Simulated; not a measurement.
**Magnetic orders of MnSb**

The calculation used an electronic-structure code, DFT r2SCAN, scalar-relativistic, plane waves, PAW.

```yaml
crystal:
  lattice:
    - [0.00000, 2.79502, 2.79502]
    - [2.79502, 0.00000, 2.79502]
    - [2.79502, 2.79502, 0.00000]
  atoms:
    - { symbol: Mn, position: [0.00000, 0.00000, 0.00000] }
    - { symbol: Sb, position: [0.50000, 0.50000, 0.50000] }
```

```
plane-wave cutoff                               : 500 eV
Γ-centred k-mesh                                : 14×14×14
occupation rule                                 : Gaussian smearing, 0.1 eV
list of starting moments (μB, in atom order)    : 4 0
check for lower electronic states after the SCF : off
```

All runs keep this geometry, which isn't relaxed for the lowest state (largest force there 0.000 eV/Å, pressure 1.7 GPa) and needn't be a stable compound; relaxing each order would shift the differences by some 100 meV/atom, going by the pressures and a bulk modulus of about 150 GPa. A propagation vector, in units of the reciprocal vectors, doubles the cell, which takes an equally dense mesh. r2SCAN tends to overstate moments in metals, so a weak moment here may be absent in the real material. Site moments are spin moments in atom-centred spheres that scale with the neighbour distance. The states are those that the runs reached from these starts; a lower one can exist.

Problem. Starts tried: no spin; ferromagnetic; antiferromagnetic, doubled cell, propagation vector (0, 1/2, 1/2). Which state comes out lowest, and what are the moments?

Solution. The lowest state is ferromagnetic, reached from the start “ferromagnetic”, with site moments (μB) Mn +4.11, Sb -0.17.

```tsv
start	ends	energy above lowest (meV/atom)	site moments (μB)	gap on mesh (eV)	P (GPa)
no spin	non-magnetic	1415	none over 0.05	metal	-15.7
ferromagnetic	ferromagnetic	0.00	Mn +4.11, Sb -0.17	metal	1.7
antiferromagnetic, doubled cell, propagation vector (0, 1/2, 1/2)	antiferromagnetic	26.8	Mn +4.04, Mn -4.04	metal	1.5
```

Cost: 3 runs of about 3.1 core-minutes in all, on Arm Neoverse V2 (shared hosts).